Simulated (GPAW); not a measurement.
# SiC (Moissanite 3C) (F-43m) in GPAW: further runs

One crystal, SiC (Moissanite 3C), is run at these levels: LDA, PBE; tasks: single point.

Program: GPAW 26.7.0. These are calculated values, not measurements. Logs are shortened: lines on timing, memory, paths and dates and some standing lists are left out, and cuts for length are marked. The log counts tension as positive stress, the text compression.

**Measured values to compare with.**

From “Insight into the structural, elastic and electronic properties of a new orthorhombic 6O-SiC polytype”, 2020, pmc:7200658, for a bulk crystal of SiC: band gap 2.4 eV (indirect).

The runs below are set against these values where they give the same quantity.

## (1) The crystal as given

Symmetry: F-43m, No. 216, cubic system. Conventional cell: a = 4.358 Å, b = 4.358 Å, c = 4.358 Å, α = 90.00°, β = 90.00°, γ = 90.00°. Si (site symmetry -43m) has 4 C at 1.89 Å as nearest neighbours. C (site symmetry -43m) is surrounded by 4 Si at 1.89 Å.

## (2) Single point, LDA

File run.py:

```python
from ase import Atoms
from ase.dft.bandgap import bandgap
from ase.io import write
from ase.units import GPa
from gpaw import GPAW, PW

atoms = Atoms(['Si', 'C'],
              cell=[[0.0, 2.179, 2.179],
                    [2.179, 0.0, 2.179],
                    [2.179, 2.179, 0.0]],
              scaled_positions=[[0.0, 0.0, 0.0],
                                [0.75, 0.75, 0.75]],
              pbc=True)

calc = GPAW(mode=PW(650),
            xc='LDA',
            kpts={'size': (8, 8, 8), 'gamma': True},
            occupations={'name': 'fermi-dirac', 'width': 0.05},
            nbands=11,
            convergence={'density': 1e-05, 'energy': 1e-05},
            maxiter=80,
            txt='gpaw.txt')
atoms.calc = calc
energy = atoms.get_potential_energy()
forces = atoms.get_forces()
stress = atoms.get_stress()
calc.write('gs.gpw')
write('result.traj', atoms)
print(f'Energy: {energy:.6f} eV')
print('Forces (eV/A):')
print(forces.round(4))
print('Stress (GPa):', (stress / GPa).round(3))
print('Fermi level:', round(calc.get_fermi_level(), 4), 'eV')
print(f'Gap: {bandgap(calc)[0]:.4f} eV, direct: {bandgap(calc, direct=True)[0]:.4f} eV')
```

Potentials or basis: the program's PAW data sets (release 1.2.1) made for this functional, pw.

Command:

```
OMP_NUM_THREADS=1 python run.py
```

gpaw.txt:

```text
__  _  _
 | _ |_)|_||  |
 |__||  | ||/\| - 26.7.0

Input parameters:
  mode=PW(ecut=650.0),
  convergence={'density': 1e-05, 'energy': 1e-05},
  kpts=MonkhorstPack(size=(8, 8, 8), gamma=True),
  maxiter=80,
  nbands=11,
  occupations=Occupations(name='fermi-dirac', width=0.05),
  xc=XC(name='LDA')

Diagonalizing LCAO Hamiltonian
Converting LCAO to pw mode

                 C

       Si

Atoms  # Å, Bohr magnetons
|   | symbol |        x |        y |        z |    initial magnetic moments |
|---|--------|----------|----------|----------|-----------------------------|
| 0 |     Si | 0.000000 | 0.000000 | 0.000000 | ( 0.0000,  0.0000,  0.0000) |
| 1 |      C | 3.268500 | 3.268500 | 3.268500 | ( 0.0000,  0.0000,  0.0000) |

Unit cell  # Å
| periodic |        x |        y |        z |  lengths |    angles |
|----------|----------|----------|----------|----------|-----------|
|      yes | 0.000000 | 2.179000 | 2.179000 | 3.081571 | 60.000000 |
|      yes | 2.179000 | 0.000000 | 2.179000 | 3.081571 | 60.000000 |
|      yes | 2.179000 | 2.179000 | 0.000000 | 3.081571 | 60.000000 |

Number of symmetries: 24
Symmetry operations  # r_c * U_cc + t_c -> r_c
|    | kind |            matrix            |
|----|------|------------------------------|
|  0 |  E   |  1, 0, 0,  0, 1, 0,  0, 0, 1 |
|  1 |  σ   |  1, 0, 0,  0, 0, 1,  0, 1, 0 |
|  2 |  σ   |  1, 0,-1,  0, 1,-1,  0, 0,-1 |
|  3 |  C3  |  1, 0,-1,  0, 0,-1,  0, 1,-1 |
|  4 |  C3  |  1,-1, 0,  0,-1, 1,  0,-1, 0 |
|  5 |  σ   |  1,-1, 0,  0,-1, 0,  0,-1, 1 |
|  6 |  σ   |  0, 1, 0,  1, 0, 0,  0, 0, 1 |
|  7 |  C3  |  0, 1, 0,  0, 0, 1,  1, 0, 0 |
|  8 |  C2  |  0, 1,-1,  1, 0,-1,  0, 0,-1 |
|  9 |  S4  |  0, 1,-1,  0, 0,-1,  1, 0,-1 |
| 10 |  C3  |  0, 0, 1,  1, 0, 0,  0, 1, 0 |
| 11 |  σ   |  0, 0, 1,  0, 1, 0,  1, 0, 0 |
| 12 |  S4  |  0, 0,-1,  1, 0,-1,  0, 1,-1 |
| 13 |  C3  |  0, 0,-1,  0, 1,-1,  1, 0,-1 |
| 14 |  S4  |  0,-1, 1,  1,-1, 0,  0,-1, 0 |
| 15 |  C2  |  0,-1, 1,  0,-1, 0,  1,-1, 0 |
| 16 |  C3  |  0,-1, 0,  1,-1, 0,  0,-1, 1 |
| 17 |  S4  |  0,-1, 0,  0,-1, 1,  1,-1, 0 |
| 18 |  S4  | -1, 1, 0, -1, 0, 1, -1, 0, 0 |
| 19 |  C3  | -1, 1, 0, -1, 0, 0, -1, 0, 1 |
| 20 |  C3  | -1, 0, 1, -1, 1, 0, -1, 0, 0 |
| 21 |  S4  | -1, 0, 1, -1, 0, 0, -1, 1, 0 |
| 22 |  σ   | -1, 0, 0, -1, 1, 0, -1, 0, 1 |
| 23 |  C2  | -1, 0, 0, -1, 0, 1, -1, 1, 0 |

BZ-sampling:
  Number of BZ points: 512
  Number of IBZ points: 29

  Monkhorst-Pack size: [8, 8, 8]
  Monkhorst-Pack shift: [0.0625, 0.0625, 0.0625]

K-points  # in reciprocal-cell coordinates
|     |                                coordinates |     weight |
|-----|--------------------------------------------|------------|
|   0 | (  0.00000000,   0.00000000,   0.00000000) | 0.00195312 |
|   1 | (  0.12500000,   0.12500000,   0.00000000) | 0.01171875 |
|   2 | (  0.12500000,   0.12500000,   0.12500000) | 0.01562500 |
|   3 | (  0.25000000,   0.12500000,   0.12500000) | 0.02343750 |
|   4 | (  0.25000000,   0.25000000,   0.00000000) | 0.01171875 |
|   5 | (  0.25000000,   0.25000000,   0.12500000) | 0.04687500 |
|   6 | (  0.25000000,   0.25000000,   0.25000000) | 0.01562500 |
|   7 | (  0.37500000,   0.25000000,  -0.37500000) | 0.04687500 |
|   8 | (  0.37500000,   0.25000000,   0.12500000) | 0.04687500 |
|   9 | (  0.37500000,   0.25000000,   0.25000000) | 0.04687500 |
| ... |                                            |            |
|  28 | (  0.50000000,   0.50000000,   0.50000000) | 0.00781250 |

Plane wave coefficients: 791
Cutoff: 650.0 eV

Spin-components: 1 (collinear spins)
Bands:           11
Projectors:      10
Spin-degeneracy: 2
Datatype:        complex128

Density:
  Valence electrons: 8.0
  Components: 1
  Grid points: [20 20 20]
  Charge: 0.0  # |e|

Potential:
  Grid points: [20 20 20]

species:
  Si:
    name:    Silicon
    Z:       14.0
    valence: 4
    core:    10
    charge:  0.0  # [|e|]
    compensation charges:
      type: gauss
      rc: 0.33  # [Å]
      lmax: 2
    cutoffs:
      filter: 1.86  # [Å]
      core: 2.06  # [Å]
    projectors
    | kind |    occ | energy [eV] | rcut [Å] |
    |------|--------|-------------|----------|
    |   3s |  2.000 |     -10.878 |    1.058 |
    |   3p |  2.000 |      -4.162 |    1.058 |
    |    s |        |      16.334 |    1.058 |
    |    p |        |      23.049 |    1.058 |
    |    d |        |       0.000 |    1.058 |

    Using partial waves for Si as LCAO basis

  C:
    name:    Carbon
    Z:       6.0
    valence: 4
    core:    2
    charge:  0.0  # [|e|]
    compensation charges:
      type: gauss
      rc: 0.20  # [Å]
      lmax: 2
    cutoffs:
      filter: 1.14  # [Å]
      core: 1.14  # [Å]
    projectors
    | kind |    occ | energy [eV] | rcut [Å] |
    |------|--------|-------------|----------|
    |   2s |  2.000 |     -13.639 |    0.635 |
    |   2p |  2.000 |      -5.414 |    0.635 |
    |    s |        |      13.573 |    0.635 |
    |    p |        |      21.797 |    0.635 |
    |    d |        |       0.000 |    0.635 |

    Using partial waves for C as LCAO basis

Reference energy: -8877.515721  # eV

eigensolver:
  PPCG
  Converge bands: occupied
  niter=2

density mixing:
  MSR1-Mixer
  Pratt-step length: 0.05
  Maximum mixing coefficient: 0.75
  Old densities: 10
  SVD Regularization: 0.005
  Good broyden scale: 1.0
  Trust region scale: 1.0
  Backstep threshold: 4.0
  History deletion threshold: 6.0
  Fourier metric: weight=20.0, sigma=0.015

occupation numbers:
  Fermi-Dirac:
    width: 0.0500  # eV

poisson solver:
  ecut: 5200.0  # eV

xc functional:
  name: None

convergence criteria:
- Maximum integral of absolute [dens]ity change: 1e-05 electrons / valence electron
- Maximum [total energy] change in last 3 cyles: 1e-05 eV / valence electron
- Maximum integral of absolute [eigenst]ate change: 4e-08 eV^2 / valence electron
maximum number of iterations: 80

SCF iterations
|iter     | |      energy | eigst |  dens |
|---------|-|-------------|-------|-------|
|iter:   1| |  -18.363808 | -0.14 |       |
|iter:   2| |  -17.961592 | -2.40 | -0.56 |
|iter:   3| |  -16.597002 | -0.96 | -0.60 |
|iter:   4| |  -16.590233 | -2.98 | -1.33 |
|iter:   5| |  -16.590851 | -3.65 | -1.71 |
|iter:   6| |  -16.590906 | -5.53 | -2.63 |
|iter:   7| |  -16.590909c| -6.95 | -3.40 |
|iter:   8| |  -16.590909c| -8.00c| -4.19 |
|iter:   9| |  -16.590909c| -9.09c| -5.52c|

Converged in 9 steps
Energy contributions relative to reference atoms: (reference = -8877.515721)

Energy contributions:
  Kinetic:          16.454128
  Coulomb:         -13.860770
  Zero:             -0.015725
  External:          0.000000
  Xc:              -19.168542
  Entropy:          -0.000000
  Spinorbit:         0.000000
  ----------------------------
  Free energy:     -16.590909
  Extrapolated:    -16.590909

dipole moment: (-8.059832, -8.059832, -8.059832)  # |e|*Ang

Fermi level: 8.677
Eigenvalues  # (at kpt = [0.000, 0.000, 0.000])
| band index |      eig [eV] | occ [0-2] |
|------------|---------------|-----------|
|          0 |        -7.313 |     2.000 |
|          1 |         8.015 |     2.000 |
|          2 |         8.015 |     2.000 |
|          3 |         8.015 |     2.000 |
|          4 |        14.351 |     0.000 |
|          5 |        15.218 |     0.000 |
|          6 |        15.218 |     0.000 |
|          7 |        15.218 |     0.000 |
|          8 |        22.501 |     0.000 |
|          9 |        22.501 |     0.000 |
|         10 |        24.184 |     0.000 |

Gap: 1.312 eV
Transition (v -> c):
  (s=0, k=0, n=3, [0.00, 0.00, 0.00]) -> (s=0, k=24, n=4, [0.50, 0.50, 0.00])
Direct/indirect transitions are different
Direct gap: 4.507 eV
Transition at: (s=0, k=24, n=3, [0.50, 0.50, 0.00])

Forces  # eV/Ang
|        x |       y |        z |
|----------|---------|----------|
| -0.00000 | 0.00000 | -0.00000 |  # Si   0
|  0.00000 | 0.00000 |  0.00000 |  # C    1

Stress tensor  # eV/Ang^3
|         x |         y |         z |
|-----------|-----------|-----------|
|  0.019664 | -0.000000 |  0.000000 |
| -0.000000 |  0.019664 | -0.000000 |
|  0.000000 | -0.000000 |  0.019664 |

# Writing to gs.gpw (mode='')
```

Run time: 5.8 s. Hardware: 1 thread of Arm Neoverse V1, shared host; peak memory 0.13 GiB.

What came out:

| Property | Result |
| --- | --- |
| Free energy | -16.5909 eV |
| Pressure | -3.2 GPa |
| Band gap on the k mesh | 1.31 eV, indirect (least direct gap 4.51 eV) |

Levels at points of the mesh, in eV from the valence-band top:
```
           k point  band 1  band 2  band 3  band 4  band 5  band 6  band 7
(0.00, 0.00, 0.00)  -15.33    0.00    0.00    0.00    6.34    7.20    7.20
(0.50, 0.50, 0.00)  -10.23   -7.82   -3.20   -3.20    1.31    4.19   13.85
(0.50, 0.50, 0.50)  -11.71   -8.56   -1.05   -1.05    5.39    7.14    7.14
```

Caveat: the cutoff is short for stress and forces, so pressures can be off by a GPa or more.

## (3) Single point, PBE

Edit run.py of step 2 so:

```diff
@@ -1,4 +1,5 @@
+import spglib
 from ase import Atoms
 from ase.dft.bandgap import bandgap
-from ase.io import write
+from ase.io import read, write
 from ase.units import GPa
@@ -6,12 +7,9 @@
 
-atoms = Atoms(['Si', 'C'],
-              cell=[[0.0, 2.179, 2.179],
-                    [2.179, 0.0, 2.179],
-                    [2.179, 2.179, 0.0]],
-              scaled_positions=[[0.0, 0.0, 0.0],
-                                [0.75, 0.75, 0.75]],
-              pbc=True)
+atoms = read('SiC.cif')
+cell, positions, numbers = spglib.find_primitive(
+    (atoms.cell[:], atoms.get_scaled_positions(), atoms.numbers), symprec=1e-4)
+atoms = Atoms(numbers, cell=cell, scaled_positions=positions, pbc=True)
 
 calc = GPAW(mode=PW(650),
-            xc='LDA',
+            xc='PBE',
             kpts={'size': (8, 8, 8), 'gamma': True},
```

File SiC.cif:

```cif
data_SiC
_cell_length_a 4.35800000
_cell_length_b 4.35800000
_cell_length_c 4.35800000
_cell_angle_alpha 90.00000000
_cell_angle_beta 90.00000000
_cell_angle_gamma 90.00000000
_space_group_name_H-M_alt 'F-43m'
_space_group_name_Hall 'F -4 2 3'
_space_group_IT_number 216
loop_
_space_group_symop_operation_xyz
'x,y,z'
'y,-x,-z'
'-x,-y,z'
'-y,x,-z'
'x,-y,-z'
'y,x,z'
'-x,y,-z'
'-y,-x,z'
'z,x,y'
'-z,y,-x'
'z,-x,-y'
'-z,-y,x'
'-z,x,-y'
'z,y,x'
'-z,-x,y'
'z,-y,-x'
'y,z,x'
'-x,-z,y'
'-y,z,-x'
'x,-z,-y'
'-y,-z,x'
'x,z,y'
'y,-z,-x'
'-x,z,-y'
'x,y+1/2,z+1/2'
'y,-x+1/2,-z+1/2'
'-x,-y+1/2,z+1/2'
'-y,x+1/2,-z+1/2'
'x,-y+1/2,-z+1/2'
'y,x+1/2,z+1/2'
'-x,y+1/2,-z+1/2'
'-y,-x+1/2,z+1/2'
'z,x+1/2,y+1/2'
'-z,y+1/2,-x+1/2'
'z,-x+1/2,-y+1/2'
'-z,-y+1/2,x+1/2'
'-z,x+1/2,-y+1/2'
'z,y+1/2,x+1/2'
'-z,-x+1/2,y+1/2'
'z,-y+1/2,-x+1/2'
'y,z+1/2,x+1/2'
'-x,-z+1/2,y+1/2'
'-y,z+1/2,-x+1/2'
'x,-z+1/2,-y+1/2'
'-y,-z+1/2,x+1/2'
'x,z+1/2,y+1/2'
'y,-z+1/2,-x+1/2'
'-x,z+1/2,-y+1/2'
'x+1/2,y,z+1/2'
'y+1/2,-x,-z+1/2'
'-x+1/2,-y,z+1/2'
'-y+1/2,x,-z+1/2'
'x+1/2,-y,-z+1/2'
'y+1/2,x,z+1/2'
'-x+1/2,y,-z+1/2'
'-y+1/2,-x,z+1/2'
'z+1/2,x,y+1/2'
'-z+1/2,y,-x+1/2'
'z+1/2,-x,-y+1/2'
'-z+1/2,-y,x+1/2'
'-z+1/2,x,-y+1/2'
'z+1/2,y,x+1/2'
'-z+1/2,-x,y+1/2'
'z+1/2,-y,-x+1/2'
'y+1/2,z,x+1/2'
'-x+1/2,-z,y+1/2'
'-y+1/2,z,-x+1/2'
'x+1/2,-z,-y+1/2'
'-y+1/2,-z,x+1/2'
'x+1/2,z,y+1/2'
'y+1/2,-z,-x+1/2'
'-x+1/2,z,-y+1/2'
'x+1/2,y+1/2,z'
'y+1/2,-x+1/2,-z'
'-x+1/2,-y+1/2,z'
'-y+1/2,x+1/2,-z'
'x+1/2,-y+1/2,-z'
'y+1/2,x+1/2,z'
'-x+1/2,y+1/2,-z'
'-y+1/2,-x+1/2,z'
'z+1/2,x+1/2,y'
'-z+1/2,y+1/2,-x'
'z+1/2,-x+1/2,-y'
'-z+1/2,-y+1/2,x'
'-z+1/2,x+1/2,-y'
'z+1/2,y+1/2,x'
'-z+1/2,-x+1/2,y'
'z+1/2,-y+1/2,-x'
'y+1/2,z+1/2,x'
'-x+1/2,-z+1/2,y'
'-y+1/2,z+1/2,-x'
'x+1/2,-z+1/2,-y'
'-y+1/2,-z+1/2,x'
'x+1/2,z+1/2,y'
'y+1/2,-z+1/2,-x'
'-x+1/2,z+1/2,-y'
loop_
_atom_site_label
_atom_site_type_symbol
_atom_site_symmetry_multiplicity
_atom_site_Wyckoff_symbol
_atom_site_fract_x
_atom_site_fract_y
_atom_site_fract_z
_atom_site_occupancy
Si1 Si 4 a 0.0000000000 0.0000000000 0.0000000000 1
C1 C 4 c 0.2500000000 0.2500000000 0.2500000000 1
```

Potentials or basis: GPAW PAW data sets (gpaw-data 1.2.1), pw.

Command:

```
OMP_NUM_THREADS=1 python run.py
```

Wall time 4.9 s (1 thread of Arm Neoverse V2, shared host); peak memory 0.13 GiB.

The run converged. Its results:

- Free energy: -14.9718 eV
- Pressure: 4.7 GPa
- Band gap on the k mesh: 1.35 eV, indirect (least direct gap 4.54 eV)

Levels at points of the mesh, in eV from the valence-band top:
```csv
k point,band 1,band 2,band 3,band 4,band 5,band 6,band 7
"(0.00, 0.00, 0.00)",-15.41,0.00,0.00,0.00,6.26,7.30,7.30
"(0.50, 0.50, 0.00)",-10.40,-7.80,-3.19,-3.19,1.35,4.31,14.03
"(0.50, 0.50, 0.50)",-11.84,-8.55,-1.05,-1.05,5.43,7.22,7.22
```

Caveat: the cutoff is short for stress and forces, so pressures can be off by a GPa or more.

## (4) Against experiment

Step 2. Measured gap of SiC: 2.4 eV (indirect; quoted in “Insight into the structural, elastic and electronic properties of a new orthorhombic 6O-SiC polytype”, 2020, pmc:7200658). This calculation gives 1.31 eV (-1.09 eV). The value is that of LDA on a finite k mesh, which can miss the band edges, without temperature or zero-point motion. Semilocal functionals fall short of measured gaps as a rule.

Step 3. A measured gap of SiC is 2.4 eV (indirect; quoted in “Insight into the structural, elastic and electronic properties of a new orthorhombic 6O-SiC polytype”, 2020, pmc:7200658); the calculated 1.35 eV misses it by -1.05 eV. The value is that of PBE on a finite k mesh, which can miss the band edges, without temperature or zero-point motion. Semilocal functionals fall short of measured gaps as a rule.
